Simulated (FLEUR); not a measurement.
## CdI2 under changes of volume

One of the cells (35.663 Å³/atom); the others are scaled copies at fixed shape and fractional positions:

```
I Cd
1.0
     4.24400    0.00000    0.00000
    -2.12200    3.67541    0.00000
     0.00000    0.00000    6.85900
I Cd
2 1
Direct
  0.66667 0.33333 0.75080
  0.33333 0.66667 0.24920
  0.00000 0.00000 0.00000
```

- Program: FLEUR MaX-R8.1 (later development tree)
- Functional: PBEsol
- Potentials or basis: all-electron
- Basis: FLAPW
- Kmax: 4.1 1/bohr
- k mesh: 7 × 7 × 4
- Occupations: fermi-dirac, width 0.05 eV
- Spin: no spin polarisation

```tsv
volume (Å³/atom)	energy over the lowest point (meV/atom)	gap on the mesh (eV)
33.523	9.95	2.38
34.237	3.09	2.37
34.950	0.00	2.36
35.663	0.23	2.34
36.377	3.38	2.31
37.090	?	?
37.803	17.22	2.19
```

Q: What does the run at 37.090 Å³/atom give?

A: Energy over the lowest point 9.14 meV/atom; gap on the mesh 2.25 eV.

Worked out: A Birch-Murnaghan fit of order 3 (a polynomial in V^(-2/3)) to the other rows has its minimum at 35.25 Å³/atom with B0 = V·E''(V) = 35 GPa and B' = 5.0 at fixed shape and positions, which overstates the stiffness. It gives 9.15 meV/atom at 37.090 Å³/atom, against the run's 9.14. A parabola through the other rows of the gap, of slope -2.83 eV per unit of ln V there, gives 2.25 eV, against the run's 2.25.

Energies are extrapolated to zero smearing.

Caveats: spin-orbit coupling is left out, which moves the levels of the heavy elements; an odd mesh through Γ misses points on the zone boundary, where band edges often lie; this functional lacks dispersion, which binds the layers, so the pressure and a relaxed spacing across them are unreliable.

Cost: 7 timed runs behind this (PBEsol equation of state; inputs of 3 atoms) needed 37 to 47 s of wall time each (median 42 s), on 4 MPI ranks of Arm Neoverse V2. Launch command: `inpgen -f crystal.txt -profile fastHighL; mpirun -n 4 fleur_MPI -pe_per_kpt 1`. The hosts were shared, so the times are rough.
